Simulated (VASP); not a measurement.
Wanted: the native input for a VASP 6.6.1 run.

```
Task                   : single point
Functional             : PBEsol
Potentials or basis    : VASP PAW PBE potentials, release 64 (Nb_sv, Si)
Cutoff                 : 520 eV
k mesh                 : 7 × 7 × 7
Occupations            : methfessel-paxton, width 0.1 eV
Spin                   : no spin polarisation
Dipole correction      : no
Further INCAR settings : ALGO = Normal; EDIFF = 1e-06; NBANDS = 30
```

The structure of Nb3Si lies in POSCAR:

```
Nb3Si
1.0
    4.2200000000      0.0000000000      0.0000000000
    0.0000000000      4.2200000000      0.0000000000
    0.0000000000      0.0000000000      4.2200000000
Nb Si
3 1
Direct
    0.0000000000      0.5000000000      0.5000000000
    0.5000000000      0.0000000000      0.5000000000
    0.5000000000      0.5000000000      0.0000000000
    0.0000000000      0.0000000000      0.0000000000
```

One way to write it, as run:

INCAR

```
PREC = Accurate ; ENCUT = 520
EDIFF = 1E-6 ; ISMEAR = 1
SIGMA = 0.1 ; LREAL = F
LASPH = T ; NELM = 100
ALGO = Normal ; ISIF = 2
LWAVE = F ; LCHARG = T
GGA = PS ; LELF = T
LVHAR = T ; NBANDS = 30
```

KPOINTS

```
regular mesh
0
Gamma
  7 7 7
```

Potentials or basis: VASP PAW PBE potentials, release 64 (Nb_sv, Si).

The run is started by

```bash
$ cat potpaw_PBE.64/Nb_sv/POTCAR potpaw_PBE.64/Si/POTCAR > POTCAR
$ mpirun -np 1 vasp_std > vasp.out
```

Results of the run:

```
Pressure               : -20.4 GPa
Band gap on the k mesh : none (metal or under the smearing width)
```

Caveat: so large a pressure means that the cell lies far from this level's equilibrium, or that cutoff or potentials fall short; the potentials were made for another functional, which shifts forces and pressure.

Run time: 47 s on 1 thread of Intel(R) Xeon(R) Platinum 8488C (Sapphire Rapids), with other jobs on the host, peak memory 0.19 GiB.
